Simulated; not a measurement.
AlAs: moving Al off its site

AlAs, F-43m, a = 5.661 Å (as given, not relaxed at this level: 2.6 GPa). The program: PBE, PAW, 420 eV, Γ-centred 8×8×8 mesh on 2 atoms, Gaussian smearing 0.05 eV; no spin polarisation.

```xyz
2
Lattice="0.0000 2.8304 2.8304 2.8304 0.0000 2.8304 2.8304 2.8304 0.0000" Properties=species:S:1:pos:R:3 pbc="T T T"
Al    0.0000    0.0000    0.0000
As    4.2456    4.2456    4.2456
```

Atom 1 (Al) moves by x along the unit vector (0.000, -0.707, -0.707), with its periodic images; all else is held. y is the free energy of the cell over the start, F the force along the path summed over the moved atoms. Symmetry makes y even in x.

```tsv
x (Å)	y (meV)	F (eV/Å)
-0.200	190.4	1.92
-0.100	47.3	0.95
0.000	0.0	0.00
0.025	3.0	-0.24
0.050	11.8	-0.47
0.075	26.6	-0.71
0.125	?	?
0.150	106.7	-1.43
0.175	145.5	-1.67
```

Question: Fit y = c2 x² + c4 x⁴ to the energies of the other rows, give the force constant, and predict energy and force of the missing row.

Answer: Least squares on the rows shown. y = 4720.5 x² + 987.45 x⁴. The force constant is 2 c2 = 9.44 eV/Å², for the cell as given, at 2.6 GPa (for all images moving together, not for a lone atom). With two atoms in a cubic cell this is the optical mode at Γ without the LO field: ω = 521.5 √(2 c2/μ) = 360 cm⁻¹ for μ = 19.84 u. The force −dy/dx at the missing row is -1.19 eV/Å (computed -1.19). At x = 0.125 the fit asked for gives 74.0 meV. The run gave 74.0 meV, the same to the digits shown.

Run times: 9 of the runs behind this (PBE single point; inputs of 2 atoms) took 1.2 to 5.8 s of wall time each (median 5.3 s), on one thread (processor not recorded). The program was a development build.
